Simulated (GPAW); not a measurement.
Runs of GPAW 26.7.0 on LaSe. The structure is cubic, space group Fm-3m (No. 225). Conventional cell: a = 6.060 Å, b = 6.060 Å, c = 6.060 Å, α = 90.00°, β = 90.00°, γ = 90.00°. Around La (site symmetry m-3m) lie 6 Se at 3.03 Å. Around Se (site symmetry m-3m) lie 6 La at 3.03 Å. 

```tsv
task	level	potentials or basis	spin	cell	k mesh	band path	band points	spin axis theta (degrees)	spin axis phi (degrees)	optimizer	pressure (GPa)
band structure	r2SCAN	GPAW PAW data sets (gpaw-data 1.2.1), pw	SOC, no magnetisation	as given	6 × 6 × 6	GXWKGLUWLK,UX	80	0	0	-	1.8
relaxation of cell and atoms	LDA	the program's PAW data sets (release 1.2.1) made for this functional, pw	off	relaxed	8 × 8 × 8	-	-	-	-	FIRE	0.0
band structure	r2SCAN	GPAW PAW data sets (gpaw-data 1.2.1), pw	off	as given	8 × 8 × 8	GXWKGLUWLK,UX	60	-	-	-	1.9
band structure	LDA	the program's PAW data sets (release 1.2.1) made for this functional, pw	off	as given	8 × 8 × 8	GXWKGLUWLK,UX	80	-	-	-	(a)
```

Alike in all rows: cutoff (eV) 800; smearing fermi-dirac 0.05 eV.

Question: Fill in the values left out.

Answer: (a) -3.0.

Caveats: one-centre terms of the f shell are cut off; the PAW data sets were made with another functional, which shifts forces and pressure a little (some runs); spin-orbit coupling was added after a scalar SCF, so levels and gaps hold it while energy, forces, pressure and moments don't (some runs); the real-space grid changes only in steps as the cell moves (some runs).

Runs at the PBE level aren't shown here.

Wall-clock times with 2 atoms in the input: LDA band structure, 2 min; LDA cell relaxation, 2.2 min; r2SCAN band structure (2 runs), 5.5 min each. They ran on one thread of Arm Neoverse V1. The times give a sense of scale, and aren't a controlled comparison. The hosts were shared, so the times are rough.
